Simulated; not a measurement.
Input of a run:

The input input.yaml:

```yaml
crystal:
  lattice:
    - [-1.6815, 1.6815, 4.296]
    - [1.6815, -1.6815, 4.296]
    - [1.6815, 1.6815, -4.296]
  atoms:
    - { symbol: Au, position: [0.65, 0.65, 0.0] }
    - { symbol: Au, position: [0.35, 0.35, 0.0] }
    - { symbol: Mn, position: [0.0, 0.0, 0.0] }
kpoints:
  mp_grid: { grid: [11, 11, 11] }
scf:
  occupations: { method: fermi_dirac, width: 0.05 }
hamiltonian:
  xc: pbesol
  pseudopotentials: { kind: all_electron, lapw: { basis_error: 0.002 } }
output:
  forces: true
  stress: true
  eigenvalues: true
```

Potentials or basis: all-electron LAPW, scalar-relativistic.

The run is started by

```sh
$ dft run input.yaml --threads 4 --pin off --max-ram 12288MiB --backend cpu --events-out ev --progress --plain --runs-dir out
```

Q: Predict the largest force.

A: 1.688 eV/Å.

Q: Estimate the pressure.

A: -10.0 GPa.

Forces on the atoms (eV/Å):
```
Au   0.000  0.000  1.688
Au   0.000  0.000 -1.688
Mn   0.000  0.000  0.000
```

Caveat: forces of over 1 eV/Å show positions far from the minimum, so gaps and moduli don't describe the material at rest. The run has no spin-orbit coupling, so splittings on Au are missing.

Cost: the PBEsol single point behind this (3 atoms in its input) took 31 s on 4 threads of Arm Neoverse V2, with a peak memory of 0.99 GiB. The host was shared, and the program was a development build.
